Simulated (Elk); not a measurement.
**Core levels of P**

```
CELL_PARAMETERS angstrom
2.42469 0.00000 0.00000
0.00000 2.43854 0.00000
-0.02031 0.00000 4.85243
ATOMIC_POSITIONS crystal
P 0.00000 0.00000 0.25057
P 0.00000 0.00000 0.74943
```

Atoms are numbered in the order listed.

The conventional cell has a = 2.425 Å, b = 2.439 Å, c = 4.852 Å, α = 90.00°, β = 90.24°, γ = 90.00°. P (atom 1) is surrounded by 6 P at 2.42 to 2.44 Å.

The cell is the one relaxed in the Materials Project (mp-53), not relaxed further here; entries there can be hypothetical.

Level of theory: Elk 11.2.3 with local patches, DFT, PBE, all-electron APW+lo, Dirac cores, scalar-relativistic bands.

Settings: a Γ-centred 13×13×7 k mesh, Fermi–Dirac smearing of 0.0544 eV, R·Kmax = 8 on the mean sphere radius, lmax = 10, no spin polarisation; Elk's stock basis has no local orbital for empty d or f shells, so empty levels can lie too high; no run of a second program bears this one out, and levels, gaps and moments can depend on Elk's basis and start.

Levels are Kohn–Sham eigenvalues in eV below the Fermi level. Cores are solved by the Dirac equation on point nuclei, without Breit or QED terms; the bands are scalar-relativistic. These are initial-state values: measured binding energies are usually larger (except deep s levels of the heaviest atoms), while splittings and shifts carry over better.

**Question.** List the core levels of P1.

**Answer.** 1s 2079.4, 2s 169.39, 2p1/2 120.50, 2p3/2 119.58.

**Question.** What are the spin–orbit splittings of the core shells of P1?

**Answer.** 2p 0.9 eV.

Shifts from these values (positive: deeper below the Fermi level) under changes of the run:

| change | P1 1s (eV) | P1 2p3/2 (eV) |
| --- | --- | --- |
| functional AM05 | ? | ? |
| functional revPBE | +0.48 | +0.03 |
| volume scaled by 1.03 | +0.02 | +0.01 |

**Question.** What belongs in the row "functional AM05", column "P1 1s (eV)"?

**Answer.** -7.35.

**Question.** Give the missing entry: row "functional AM05", column "P1 2p3/2 (eV)".

**Answer.** -0.17.

Timing: 4 timed runs behind this (inputs of 2 atoms) took 1.8 to 2.7 min of wall time each, on one thread of Arm Neoverse V1 (where recorded). Launch command of the longest: `OMP_NUM_THREADS=1 elk`. Some hosts were shared with other jobs, which can slow a run.
